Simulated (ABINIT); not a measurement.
Wanted: the native input for an ABINIT 10.8.3 (patched build) run.

```yaml
Task: equation of state
Functional: LDA
Potentials_or_basis: JTH PAW LDA v2.0
Cutoff: 544 eV
k_mesh: 8 × 8 × 8
Occupations: fermi-dirac, width 0.05 eV
Spin: no spin polarisation
Fine-grid_cutoff: 1088.46 eV
```

Crystal: Li2S.

```
CELL_PARAMETERS angstrom
0.00000 2.84450 2.84450
2.84450 0.00000 2.84450
2.84450 2.84450 0.00000
ATOMIC_POSITIONS crystal
S 0.00000 0.00000 0.00000
Li 0.75000 0.75000 0.75000
Li 0.25000 0.25000 0.25000
```

The input as run:

run.abi

```
ndtset 7
scalecart1 3*0.9795861087
scalecart2 3*0.9864848297
scalecart3 3*0.9932883884
scalecart4 3*1.0000000000
scalecart5 3*1.0066227096
scalecart6 3*1.0131594038
scalecart7 3*1.0196128224

pp_dirpath "./"
pseudos "S.LDA_PW-JTH.xml, Li.LDA_PW-JTH.xml"

acell 4.0227304782 4.0227304782 4.0227304782 Angstrom
rprim
     0.0000000000     0.7071067812     0.7071067812
     0.7071067812     0.0000000000     0.7071067812
     0.7071067812     0.7071067812     0.0000000000
ntypat 2
znucl 16 3
natom 3
typat 1 2 2
xred
     0.0000000000     0.0000000000     0.0000000000
     0.7500000000     0.7500000000     0.7500000000
     0.2500000000     0.2500000000     0.2500000000

ecut 20.0
pawecutdg 40.0

kptopt 1
ngkpt 8 8 8
nshiftk 1
shiftk 0.0 0.0 0.0

ixc 7

nband 10
occopt 3
tsmear 0.05 eV

nstep 100
tolvrs 1.0e-9

iomode 3
prtwf 0
prtden 0
prteig 0
prtebands 0
enunit 1
```

Potentials or basis: JTH PAW LDA v2.0.

Launch:

```sh
$ mpirun --bind-to none -np 4 abinit run.abi > log 2>&1
```

It gave:

| Property | Result |
| --- | --- |
| Equilibrium volume | 14.46 Å³/atom (rough: see the caveat) |
| Bulk modulus | 47 GPa (rough) |

Caveat: pressures at fixed basis lie under the slope of the energies; the minimum lies near or beyond the end of the volumes run.

Run time: 22 s on 4 MPI ranks on Arm Neoverse V1, with other jobs on the host, peak memory 0.44 GiB a rank.
